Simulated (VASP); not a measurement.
Crystal: BaO.

```xyz
4
Lattice="3.8186 0.0000 0.0000 -1.9093 3.3070 0.0000 0.0000 0.0000 6.6542" Properties=species:S:1:pos:R:3 pbc="T T T"
Ba    0.0000    2.2047    1.6635
Ba    1.9093    1.1023    4.9906
O     0.0000    0.0000    3.3271
O     0.0000    0.0000    0.0000
```

The cell comes from a database or a generator and needn't be the stable form of this composition.

* Program: VASP 6.6.1
* Task: relaxation of cell and atoms
* Functional: PBEsol
* Potentials or basis: VASP PAW PBE potentials, release 64 (Ba_sv, O)
* Cutoff: 600 eV
* k mesh: 9 × 9 × 4
* Occupations: gaussian, width 0.02 eV
* Spin: no spin polarisation

At the start: pressure -2.1 GPa; volume 21.01 Å³/atom.

Q: How do energy, volume and symmetry change on relaxing?

A: Over 5 steps the energy falls by 4.2 meV/atom and the volume is 20.39 Å³/atom (-3.0 %); space group P6_3/mmc (No. 194, to 0.05 Å).

Step by step:
| step | energy change (eV) | largest force (eV/Å) | pressure (GPa) | volume (Å³) |
| --- | --- | --- | --- | --- |
| 1 | 0.0000 | 0.0000 | -2.13 | 84.03 |
| 2 | -0.0145 | 0.0000 | 0.82 | 80.68 |
| 3 | -0.0168 | 0.0000 | -0.02 | 81.56 |
| 4 | -0.0168 | 0.0000 | 0.02 | 81.52 |
| 5 | -0.0168 | 0.0000 | 0.00 | 81.55 |

Final structure:
```
Ba O
1.0
     3.78218    0.00000    0.00000
    -1.89109    3.27546    0.00000
     0.00000    0.00000    6.58243
Ba O
2 2
Direct
  0.33333 0.66667 0.25000
  0.66667 0.33333 0.75000
  0.00000 0.00000 0.50000
  0.00000 0.00000 0.00000
```

Caveat: the PAW data sets were made with another functional, which shifts forces and pressure a little.

Run time: the PBEsol cell relaxation behind this (4 atoms in its input) needed 1.9 min of wall time on one MPI rank of Intel Xeon 6975P-C (Granite Rapids). Command: `mpirun -np 1 vasp_std > vasp.out`. The host was shared with other jobs, which can slow a run.
